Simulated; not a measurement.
Calculated gradients and hyperfine constants around a point defect for SiO2 with phosphorus replacing Si

Defect: phosphorus replacing Si, neutral cell, 36 atoms; a supercell of SiO2 (quartz type, P3_221) built from a measured structure from the Crystallography Open Database (COD), with the ions relaxed around the defect (PBE).

```cif
data_structure
_symmetry_space_group_name_H-M 'P 1'
_symmetry_Int_Tables_number 1
_cell_length_a 10.0877
_cell_length_b 10.0877
_cell_length_c 7.3090
_cell_angle_alpha 113.373
_cell_angle_beta 113.373
_cell_angle_gamma 115.158
_cell_volume 452.84
loop_
_atom_site_label
_atom_site_type_symbol
_atom_site_fract_x
_atom_site_fract_y
_atom_site_fract_z
_atom_site_occupancy
P1 P 0.30542 0.54845 0.19508 1
Si2 Si 0.84652 0.07769 0.24792 1
Si3 Si 0.83403 0.56223 0.72761 1
Si4 Si 0.33178 0.07099 0.73391 1
Si5 Si 0.40971 0.16996 0.23863 1
Si6 Si 0.89436 0.66653 0.22714 1
Si7 Si 0.89929 0.15688 0.74819 1
Si8 Si 0.40546 0.67674 0.73518 1
Si9 Si 0.27362 0.27339 0.53348 1
Si10 Si 0.73724 0.74331 0.49913 1
Si11 Si 0.76539 0.26902 0.03411 1
Si12 Si 0.27576 0.77271 0.04031 1
O13 O 0.49236 0.56908 0.29347 1
O14 O 0.03193 0.09660 0.32338 1
O15 O 0.03566 0.60440 0.85288 1
O16 O 0.52416 0.09792 0.83595 1
O17 O 0.31676 0.61909 0.44528 1
O18 O 0.83989 0.12050 0.48126 1
O19 O 0.79026 0.58364 0.92466 1
O20 O 0.29486 0.08807 0.93590 1
O21 O 0.34389 0.48894 0.70988 1
O22 O 0.80359 0.95333 0.68949 1
O23 O 0.85168 0.49161 0.22689 1
O24 O 0.35416 0.99082 0.23143 1
O25 O 0.34212 0.26497 0.36656 1
O26 O 0.79760 0.73649 0.32159 1
O27 O 0.81854 0.24969 0.84704 1
O28 O 0.31410 0.75041 0.83669 1
O29 O 0.65021 0.33682 0.42903 1
O30 O 0.13389 0.85158 0.43125 1
O31 O 0.13959 0.29939 0.99537 1
O32 O 0.64662 0.85281 0.95572 1
O33 O 0.84760 0.71534 0.69101 1
O34 O 0.37406 0.24657 0.73538 1
O35 O 0.40527 0.76275 0.24971 1
O36 O 0.87263 0.24131 0.22948 1
```

Atoms are numbered from 1 in the order listed; like atoms form one site, named after its first atom.

The defect sits at fractional position (0.3054, 0.5485, 0.1951).

Computed with an electronic-structure code: DFT, PBE, plane waves and PAW, scalar-relativistic, collinear spin, 420 eV cutoff, Γ-centred 3×3×4 k-points, Fermi–Dirac smearing 0.01 eV. Start moments as typed (μB): 1 on each P, none on the rest.

V_zz is the principal component of the electric field gradient with the largest magnitude, η = (V_xx − V_yy)/V_zz and C_Q = eQV_zz/h.

Moments used: Q(17O) = -25.58 mb. A dash for C_Q marks nuclei without such a moment.

A_iso = (2μ₀/3) g_e μB g_N μN ρ_s(0)/(2S h), the Fermi-contact part, from the all-electron spin density at the nucleus; none is given for heavy atoms that carry spin.

The last gradient column comes from a run on the pure host: its own cell of 9 atoms at the same lattice, PBE, 6×6×5 k-points, ions relaxed with PBE. Small differences can come from the two k-meshes.

Question: List the sites by distance from the defect with their parameters.

Answer: The cell carries 1 unpaired electron (S = 1/2).

```
site  atoms alike  distance (Å)  V_zz (10²¹ V/m²)     η  C_Q (MHz)  V_zz (η) in the pure host  m (μB)   A_iso (MHz)
   P            1          0.00             -7.23  0.53          –             Si 0.67 (0.59)    0.12  3031.2 (31P)
 O13            1          1.61             12.95  0.05      -8.01                9.35 (0.25)    0.01   -21.6 (17O)
 O17            1          1.61             13.59  0.23      -8.41                9.35 (0.25)    0.02   -67.8 (17O)
 O31            1          1.68              9.22  0.52      -5.71                9.35 (0.25)    0.16   -88.8 (17O)
 O35            1          1.73              9.72  0.57      -6.01                9.35 (0.25)    0.16  -112.4 (17O)
 Si7            1          2.91              0.45  0.72          –                0.67 (0.59)    0.00   10.1 (29Si)
Si12            1          2.97             -0.85  0.47          –                0.67 (0.59)    0.00    8.9 (29Si)
Si10            1          3.06             -1.43  0.68          –                0.67 (0.59)    0.00   -6.6 (29Si)
 Si8            1          3.15              1.19  0.25          –                0.67 (0.59)    0.00  -35.8 (29Si)
 Si4            1          4.85              0.88  0.38          –                0.67 (0.59)    0.00   -0.4 (29Si)
 O19            1          5.00              9.53  0.21      -5.90                9.35 (0.25)    0.00    -0.2 (17O)
```

The nearest sites are listed, then the nearest (where missing) and the farthest of each element: 11 of 36 sites, with |V_zz| up to 10.20 on the others.

Against the pure host, among the host's own atoms, the gradient tensor moves most on O31 at 1.68 Å, by 4.93 along its most changed direction (V_zz from 9.35 to 9.22); on O19, the farthest listed (5.00 Å), it moves by 0.63. On Si7, Si12 and Si10 the largest value lies along another axis than in the host, so the two V_zz can't be compared directly.

The impurity has 4 O at 1.61–1.73 Å.

The defect repeats with the cell of 36 atoms, so it feels its images. Si4 and O19 lie about as near to a second image as to the first, so V_zz and η there (zeros too) aren't those beside a lone defect. The shape of the repeated cell lowers the symmetry of the defect's site from 2 to 1, so η and the spread among like neighbours partly reflect the cell. The run lost most of its start moments on P; a state with other moments may lie lower. Semilocal functionals spread defect spins too far and underestimate core polarisation.

Of two timed runs behind this (inputs of 9 to 36 atoms), the shorter took 52 s of wall time and the longer 14 min, on 1 to 4 threads of Arm Neoverse V2 or Intel Xeon 6975P-C (Granite Rapids). Launch command of the longer: `dft run input.yaml --threads 4 --pin off --max-ram 8192MiB --backend cpu --events-out ev --progress --plain --runs-dir out`. The machines were shared, so the times are rough. The program was a development build.
